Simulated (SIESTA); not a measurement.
YZn in SIESTA: convergence with ElectronicTemperature

Input of the first run (ElectronicTemperature 0.5); the others differ in this setting and in those tied to it:

run.py

```python
from ase import Atoms
from ase.calculators.siesta import Siesta
from ase.units import Ry, GPa

atoms = Atoms(
    ['Y', 'Zn'],
    cell=[
        [3.56, 0.0, 0.0],
        [0.0, 3.56, 0.0],
        [0.0, 0.0, 3.56],
    ],
    scaled_positions=[
        [0.001315, -0.009622, -0.006527],
        [0.485638, 0.495257, 0.49622],
    ],
    pbc=True,
)

fdf = {
    'SCFMustConverge': False,
    'OccupationFunction': 'FD',
    'ElectronicTemperature': '0.5 eV',
    'MaxSCFIterations': '120',
    'SCF.Mixer.Method': 'Pulay',
    'SCF.Mixer.Weight': '0.25',
    'SCF.Mixer.History': '8',
    'SCF.DM.Tolerance': '5.0e-05',
    'SCF.H.Tolerance': '1.0e-03 eV',
    'WriteForces': 'true',
    'Charge.Mulliken': 'end',
    'PAO.Basis': ['Y.1 5', 'n=4 0 1', '  3.797', 'n=5 0 2', '  9.500 0.000', 'n=4 1 1', '  4.458', 'n=5 1 1', '  9.500', 'n=4 2 2', '  8.773 0.000'],
}
calc = Siesta(
    label="YZn",
    command="siesta < PREFIX.fdf > PREFIX.out",
    pseudo_path="pseudos",
    pseudo_qualifier="",
    xc=('GGA', 'PBEsol'),
    basis_set="DZP",
    mesh_cutoff=800 * Ry,
    energy_shift=0.002 * Ry,
    kpts=[6, 6, 6],
    spin="non-polarized",
    fdf_arguments=fdf,
)
atoms.calc = calc

print(f"energy = {atoms.get_potential_energy():.6f} eV")
free = atoms.get_potential_energy(force_consistent=True)
print(f"free energy = {free:.6f} eV")
print("forces (eV/A):")
print(atoms.get_forces(apply_constraint=False).round(6))
print("stress (GPa, Voigt order, tension positive):", (atoms.get_stress() / GPa).round(4))
```

Potentials or basis: PseudoDojo 0.4 standard (PBEsol files), DZP (energy shift 0.002 Ry; radii capped at 9.5 bohr).

Run with:

```sh
$ python run.py
```

The cell isn't the ideal one: atoms moved at random, drawn with an rms of 0.05 Å.

Hardware: 1 thread of Arm Neoverse V1, on a shared host.

Task: The values tried are 0.5, 0.3, 0.2, 0.1, 0.05, 0.025, 0.01, loosest first. From which on does the pressure stay within 0.1 GPa of the tightest run that finished?

Result: From 0.2 on.

| ElectronicTemperature | energy less the tightest run, at zero smearing (meV/atom) | pressure (GPa) | largest force (eV/Å) | SCF cycles | CPU time (s) | peak memory (GiB) |
| --- | --- | --- | --- | --- | --- | --- |
| 0.5 | -22.24 | -3.17 | 0.197 | 12 | 79 | 0.38 |
| 0.3 | -13.40 | -4.15 | 0.190 | 11 | 75 | 0.38 |
| 0.2 | -6.22 | -4.39 | 0.187 | 11 | 75 | 0.38 |
| 0.1 | -0.62 | -4.47 | 0.180 | 11 | 74 | 0.38 |
| 0.05 | -0.40 | -4.46 | 0.173 | 11 | 74 | 0.38 |
| 0.025 | -0.14 | -4.43 | 0.171 | 11 | 74 | 0.38 |
| 0.01 | 0.00 | -4.43 | 0.171 | 10 | 70 | 0.38 |

Against the tightest run, the energy stays within 1 meV/atom from 0.1 on; the largest force stays within 0.005 eV/Å from 0.05 on. The tightest run that finished is the yardstick and may itself not be fully converged.

Caveat, for the tightest run too: semicore shells carry a single zeta, which can move pressures by several GPa and volumes by a few percent; the basis of atomic orbitals isn't converged, which shifts pressures, moduli and gaps.
